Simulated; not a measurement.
The system is InP.

```
In P
1.0
     4.16811    0.00000    0.00000
    -2.08406    3.60969    0.00000
     0.00000    0.00000    6.83999
In P
2 2
Cartesian
  0.0000 2.4065 0.0013
  2.0841 1.2032 3.4213
  0.0000 2.4065 2.5637
  2.0841 1.2032 5.9837
```

Measurements of this composition are mostly on another form, of space group No. 216.

- Program: an electronic-structure code
- Task: relaxation of cell and atoms
- Functional: LDA
- Potentials or basis: built-in PAW
- Cutoff: 420 eV (not typed: the program's choice for these potentials)
- k mesh: 7 × 7 × 4
- Occupations: fermi-dirac, width 0.05 eV
- Spin: no spin polarisation

At the start: volume 25.73 Å³/atom.

**Question.** How do energy, volume and symmetry change on relaxing?

**Answer.** It ends after 5 steps and the volume is 24.71 Å³/atom (-3.9 %); space group P6_3mc (No. 186, to 0.05 Å).

The path:
| step | energy change (eV) | largest force (eV/Å) | volume (Å³) |
| --- | --- | --- | --- |
| 1 | 0.0000 | 0.0048 | 102.91 |
| 2 | -0.0333 | 0.0039 | 97.86 |
| 3 | -0.0353 | 0.0007 | 98.92 |
| 4 | -0.0353 | 0.0001 | 98.85 |
| 5 | -0.0345 | 0.0001 | 98.85 |

Final structure:
```xyz
4
Lattice="4.1115 0.0000 0.0000 -2.0557 3.5607 0.0000 0.0000 0.0000 6.7521" Properties=species:S:1:pos:R:3 pbc="T T T"
In    0.0000    2.3738    0.0021
In    2.0557    1.1869    3.3781
P     0.0000    2.3738    2.5300
P     2.0557    1.1869    5.9060
```

Caveat: the plane-wave basis is chosen anew once the cell has moved, so the energies of steps on either side of that aren't comparable; the PAW data sets come from PBE, with cores solved anew for the run's functional, which leaves a small shift of forces and pressure.

Timing: the LDA cell relaxation behind this (4 atoms in its input) took 21 s on 2 threads of Intel Xeon at 2.7 GHz, with a peak memory of 0.39 GiB. Launch command: `dft run input.yaml --threads 2 --pin off --max-ram 5632MiB --backend cpu --events-out ev --progress --plain --runs-dir out`. The host was shared, and the program was a development build.
